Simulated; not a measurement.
Runs of the program on Pd. The structure is cubic, space group Fm-3m (No. 225). Conventional cell: a = 3.893 Å, b = 3.893 Å, c = 3.893 Å, α = 90.00°, β = 90.00°, γ = 90.00°. Around Pd (site symmetry m-3m) lie 12 Pd at 2.75 Å.

```tsv
task	level	potentials or basis	spin	cell	k mesh	cutoff (eV)	smearing	basis error allowed	gap on the mesh (eV)	pressure (GPa)	moment (μB)
electron localisation function	BLYP	all-electron PAW datasets made for the crystal	off	as given	12 × 12 × 12	260	tetrahedron	-	none	18.3	-
relaxation of cell and atoms	PBEsol+D3(BJ)+ATM	all-electron LAPW, non-relativistic	off	relaxed from: cell strained at random at fixed volume	12 × 12 × 12	-	fermi-dirac 0.05 eV	0.001 eV/atom	-	0.0	-
single point	r2SCAN	all-electron LAPW, point nuclei	collinear, ferromagnetic start	volume scaled by 0.88	12 × 12 × 12	293	gaussian 0.05 eV	0.001 eV/atom	none	38.2	(b)
elastic constants	PBE-LYP	all-electron LAPW, scalar-relativistic	collinear, ferromagnetic start	as given	9 × 9 × 9	285	fermi-dirac 0.15 eV	0.001 eV/atom	none	19.1	(a)
```

**Question.** Estimate the missing entries.

**Answer.** (a) 0.00; (b) 0.38.

Caveats: so large a pressure means that the cell lies far from this level's equilibrium, or that cutoff or potentials fall short (some runs); with tetrahedron occupations forces and stress needn't match the slope of the energy (some runs); relativity is left out, which matters for the heavier elements (some runs); the cell is more than 3 GPa from zero pressure, which shifts response properties (some runs); the program listed the state as in doubt (some runs); the k mesh is thin for a metal, which can move the energy by tens of meV per atom (some runs); elastic constants of metals need much finer meshes, so these are rough (some runs).

A k mesh can miss the band edges, and the runs leave out spin-orbit coupling on Pd.

A gap of «none» marks a metal or a gap under the smearing width.

The runs don't all hold the same shells in valence.

Runs at the PBE level aren't shown here.

Run times: 4 timed runs behind this took 4.4 s to 3.9 min of wall time each, on one thread of Intel Xeon Platinum 8488C (Sapphire Rapids). For example: r2SCAN single point, 18 s; PBE-LYP elastic-constant run, 51 s. Launch command: `dft run input.yaml --threads 1 --pin off --max-ram 2560MiB --backend cpu --events-out ev --progress --plain --runs-dir out`. The times give a sense of scale, and aren't a controlled comparison. The hosts were shared, so the times are rough. The program was a development build.
